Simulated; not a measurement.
**How much do the gradients of BaBiO3 depend on the method?**

Cell: a structure deposited in the COD, ions relaxed with PBE at fixed cell.

```cif
data_BaBiO3
_symmetry_space_group_name_H-M 'C2/m'
_symmetry_Int_Tables_number 12
_cell_length_a 10.6206
_cell_length_b 6.1322
_cell_length_c 6.1851
_cell_angle_alpha 90.000
_cell_angle_beta 125.388
_cell_angle_gamma 90.000
loop_
_atom_site_label
_atom_site_type_symbol
_atom_site_symmetry_multiplicity
_atom_site_Wyckoff_symbol
_atom_site_fract_x
_atom_site_fract_y
_atom_site_fract_z
Ba Ba 4 i 0.2493 0.0000 0.7411
Bi3 Bi 2 a 0.0000 0.0000 0.0000
Bi4 Bi 2 d 0.5000 0.0000 0.5000
O5 O 4 i 0.2593 0.0000 0.1786
O7 O 8 j 0.4550 0.7564 0.6949
```

One atom of each set is listed; the run and its k-mesh use a cell of 10 atoms with edges of 6.13, 6.13, 6.19 Å.

First run. All values are calculated (DFT, PBE, plane waves and PAW, scalar-relativistic, 420 eV cutoff, Γ-centred 9×9×9 k-points, Fermi–Dirac smearing 0.05 eV), not measured.

```csv
site,V_zz (10²¹ V/m²),η
Ba,-7.39,0.63
Bi3,-1.86,0.26
Bi4,-1.62,0.03
O5,10.84,0.05
O7,10.76,0.02
```

Second run. The same atoms and settings, except that spin–orbit coupling is included (fully relativistic PAW files).

Problem. What does the second run give?

Solution. 

| site | V_zz | η | change of V_zz |
| --- | --- | --- | --- |
| Ba | -7.38 | 0.63 | +0.01 |
| Bi3 | -1.88 | 0.33 | -0.02 |
| Bi4 | -1.53 | 0.11 | +0.09 |
| O5 | 11.24 | 0.03 | +0.40 |
| O7 | 11.19 | 0.02 | +0.43 |

The largest change of V_zz is on O7, from 10.76 to 11.19. In per cent, |V_zz| changes by 0 on Ba, -5 to +1 on Bi, +4 on O (all sites that start above 0.5).

At this cell the principal stresses reach 5 GPa in size with PBE, which can matter for small gradients.
For the first run: With a gap of 0.18 eV under a smearing of 0.05 eV the band edges are partly filled, so small gradients can hang on the smearing and the k-mesh.
For the second run: With a gap of 0.12 eV under a smearing of 0.05 eV the band edges are partly filled, so small gradients can hang on the smearing and the k-mesh.

Cost: of two timed runs behind this (inputs of 10 atoms), the shorter took 87 s of wall time and the longer 2.6 min, on 4 threads of Intel Xeon 6975P-C (Granite Rapids). Launch command: `dft run input.yaml --threads 4 --pin off --max-ram 10240MiB --backend cpu --events-out ev --progress --plain --runs-dir out`. The hosts were shared, so the times are rough. The program was a development build.
